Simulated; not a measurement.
GaHO2:

```
CELL_PARAMETERS angstrom
2.96465 0.00000 0.00000
0.00000 4.33356 0.00000
0.00000 0.00000 4.90007
ATOMIC_POSITIONS crystal
Ga 0.00000 0.77525 0.00125
Ga 0.50000 0.22475 0.50125
O 0.50000 0.00880 0.85026
O 0.00000 0.99120 0.35026
O 0.50000 0.49504 0.14305
O 0.00000 0.50496 0.64305
H 0.00000 0.69493 0.51875
H 0.50000 0.30507 0.01875
```

The cell comes from a database or a generator and needn't be the stable form of this composition.

```yaml
Program: an electronic-structure code
Task: single point
Functional: PBE
Potentials_or_basis: all-electron LAPW, scalar-relativistic
Cutoff: 749 eV (chosen from the basis error)
Basis_error_allowed: 0.001 eV/atom
k_mesh: 9 × 6 × 6
Occupations: fermi-dirac, width 0.05 eV
Spin: no spin polarisation
```

On this cell: pressure 7.8 GPa; largest force 0.211 eV/Å; band gap on the k mesh 3.42 eV, direct.

The same run follows on a disturbed copy (atoms moved at random, drawn with an rms of 0.05 Å):

```
Ga O H
1.0
     2.96465    0.00000    0.00000
     0.00000    4.33356    0.00000
     0.00000    0.00000    4.90007
Ga O H
2 4 2
Direct
  0.99554 0.78101 0.99985
  0.49285 0.21759 0.50054
  0.49481 0.99270 0.84539
  0.00348 0.98745 0.34984
  0.50970 0.49160 0.14218
  0.02120 0.50357 0.62424
  0.00631 0.69654 0.52452
  0.49439 0.30496 0.01786
```

Problem. What does the disturbed cell give?

Solution. The energy moves by +24.0 meV/atom; pressure 11.2 GPa; largest force 2.872 eV/Å; band gap on the k mesh 3.52 eV, indirect (least direct gap 3.53 eV).

Forces in eV/Å, atoms in the order of the input:
```
Ga   0.110 -0.840  0.378
Ga   0.607  0.394 -0.351
O    0.119  0.777 -0.202
O   -0.347  0.136 -0.183
O   -0.185  0.027 -0.299
O   -0.490 -1.875  2.120
H    0.051  1.314 -1.416
H    0.134  0.065 -0.046
```

Stress tensor (GPa, compression positive):
```
 9.07  0.01  0.49
 0.01 13.00 -2.79
 0.49 -2.79 11.57
```

Caveats: an odd mesh through Γ misses points on the zone boundary, where band edges often lie (some runs).

The runs don't all hold the same shells in valence.

Time and hardware: of two timed runs behind this (PBE single point; inputs of 8 atoms), the shorter needed 2.1 min of wall time and the longer 6 min, on 4 threads of Intel Xeon at 2.7 GHz. Launch command: `dft run input.yaml --threads 4 --pin off --max-ram 12288MiB --backend cpu --events-out ev --progress --plain --runs-dir out`. The hosts were shared, so the times are rough. The program was a development build.
